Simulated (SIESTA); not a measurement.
The system is CoTe.

```
Te Co
1.0
     3.88600    0.00000    0.00000
    -1.94300    3.36537    0.00000
     0.00000    0.00000    5.36000
Te Co
2 2
Direct
  0.66667 0.33333 0.75000
  0.33333 0.66667 0.25000
  0.00000 0.00000 0.50000
  0.00000 0.00000 0.00000
```

| Property | Result |
| --- | --- |
| Program | SIESTA 5.4.2 |
| Task | single point |
| Functional | PBE |
| Potentials or basis | PseudoDojo 0.4 standard (PBE files) |
| Basis | DZP (energy shift 0.002 Ry) |
| Grid cutoff | 800 Ry |
| Energy shift | 0.002 Ry |
| k mesh | 8 × 8 × 5 |
| Occupations | fermi-dirac, width 0.05 eV |
| Spin | collinear spin, ferromagnetic start |
| Starting moments | [0.0, 0.0, 2.0, 2.0] μB |

On this cell: pressure 4.9 GPa; largest force under 0.003 eV/Å; net moment 0.24 μB per cell; site moments Te -0.00; Co +0.12 μB; band gap on the k mesh none (metal or under the smearing width).

The same run follows on a disturbed copy (atoms moved at random, drawn with an rms of 0.05 Å):

```
CELL_PARAMETERS angstrom
3.88600 0.00000 0.00000
-1.94300 3.36537 0.00000
0.00000 0.00000 5.36000
ATOMIC_POSITIONS crystal
Te 0.65707 0.31941 0.75302
Te 0.32565 0.66765 0.24461
Co 0.00804 0.00299 0.50887
Co 0.99712 0.99390 0.99643
```

**Question.** What changes?

**Answer.** The energy (extrapolated to zero smearing) moves by +10.1 meV/atom; pressure 5.4 GPa; largest force 0.556 eV/Å; net moment 0.29 μB per cell; site moments Te -0.01, -0.00; Co +0.19, +0.11 μB; band gap on the k mesh none (metal or under the smearing width).

Forces on the atoms (eV/Å):
```
Te   0.116  0.414 -0.191
Te   0.320 -0.178  0.354
Co  -0.247 -0.173 -0.468
Co  -0.189 -0.064  0.310
```

Stress tensor (GPa, compression positive):
```
 6.94 -0.13  0.26
-0.13  5.26 -0.07
 0.26 -0.07  3.87
```

Caveats: semicore shells carry a single zeta, which can move pressures by several GPa and volumes by a few percent; the basis of atomic orbitals isn't converged, which shifts pressures, moduli and gaps.

Of two timed runs behind this (PBE single point; inputs of 4 atoms), the shorter took 6.6 min of wall time and the longer 7.1 min, on one thread of Intel Xeon Platinum 8488C (Sapphire Rapids). Launch command: `siesta CoTe.fdf > CoTe.out 2>&1`. The hosts were shared with other jobs, which can slow a run.
